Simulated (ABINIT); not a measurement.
Crystal: TiSi.

```
Ti Si
1.0
     1.81618   -2.11762    0.00000
     1.81618    2.11762    0.00000
     0.00000    0.00000    3.80393
Ti Si
1 1
Cartesian
  1.8162 0.0000 0.0000
  0.0000 0.0000 1.9020
```

The cell comes from a database or a generator and needn't be the stable form of this composition.

* Program: ABINIT 10.8.3 (patched build)
* Task: single point
* Functional: PBE
* Potentials or basis: JTH PAW PBE v2.0
* Cutoff: 408 eV
* k mesh: 10 × 10 × 7
* Occupations: fermi-dirac, width 0.05 eV
* Spin: no spin polarisation

On this cell: pressure 0.3 GPa; largest force under 0.003 eV/Å; band gap on the k mesh none (metal or under the smearing width).

The same run follows on a disturbed copy (atoms moved at random, drawn with an rms of 0.05 Å):

```
Ti Si
1.0
     1.81618   -2.11762    0.00000
     1.81618    2.11762    0.00000
     0.00000    0.00000    3.80393
Ti Si
1 1
Cartesian
  1.8313 0.0195 -0.0248
  0.0205 -0.0064 1.8620
```

**Question.** What changes?

**Answer.** The energy (extrapolated to zero smearing) moves by +0.7 meV/atom; pressure 0.3 GPa; largest force 0.135 eV/Å; band gap on the k mesh none (metal or under the smearing width).

Forces on the atoms (eV/Å):
```
Ti   0.034 -0.027 -0.128
Si  -0.034  0.027  0.128
```

Stress tensor (GPa, compression positive):
```
-0.08  0.00 -0.01
 0.00  0.23  0.03
-0.01  0.03  0.80
```

Of two timed runs behind this (PBE single point; inputs of 2 atoms), the shorter took 39 s of wall time and the longer 2 min, on one thread of Arm Neoverse V2. Launch command: `abinit run.abi > log 2>&1`. The hosts were shared with other jobs, which can slow a run.
